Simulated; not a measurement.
# CsAu: the effect of functional

Crystal: CsAu.

```
CELL_PARAMETERS angstrom
4.17108 0.00000 0.00000
0.00000 4.17108 0.00000
0.00000 0.00000 4.17108
ATOMIC_POSITIONS crystal
Au 0.00000 0.00000 0.00000
Cs 0.50000 0.50000 0.50000
```

The cell isn't the ideal one: volume scaled by 0.94.

Alike in all runs:

```yaml
Program: an electronic-structure code
Task: single point
Potentials_or_basis: built-in PAW
k_mesh: 6 × 6 × 6
Occupations: fermi-dirac, width 0.05 eV
Spin: no spin polarisation
```

Q: One run gave: gap on the mesh 0.81 eV; pressure -1.5 GPa. Which functional did it use?
A. r2SCAN
B. PBEsol
C. LDA

A: C.

```tsv
functional	cutoff	gap on the mesh (eV)	pressure (GPa)
LDA	420 eV (not typed: the program's choice for these potentials)	0.81	-1.5
PBEsol	420 eV (not typed: the program's choice for these potentials)	0.80	-0.1
r2SCAN	500 eV (not typed: the program's choice for these potentials)	1.22	1.2
```

Caveats: spin-orbit coupling is left out, which moves the levels of the heavy elements; the PAW data sets come from PBE, with cores solved anew for the run's functional, which leaves a small shift of forces and pressure.

A k mesh can miss the band edges.

Runs at the PBE level aren't shown here.

Wall-clock times with 2 atoms in the input: PBEsol single point, 1 s; LDA single point, 1.2 s; r2SCAN single point, 3 s. They ran on 2 threads of Arm Neoverse V1. Launch command: `dft run input.yaml --threads 2 --pin off --max-ram 5632MiB --backend cpu --events-out ev --progress --plain --runs-dir out`. This isn't a like-for-like benchmark. The hosts were shared, and the program was a development build.
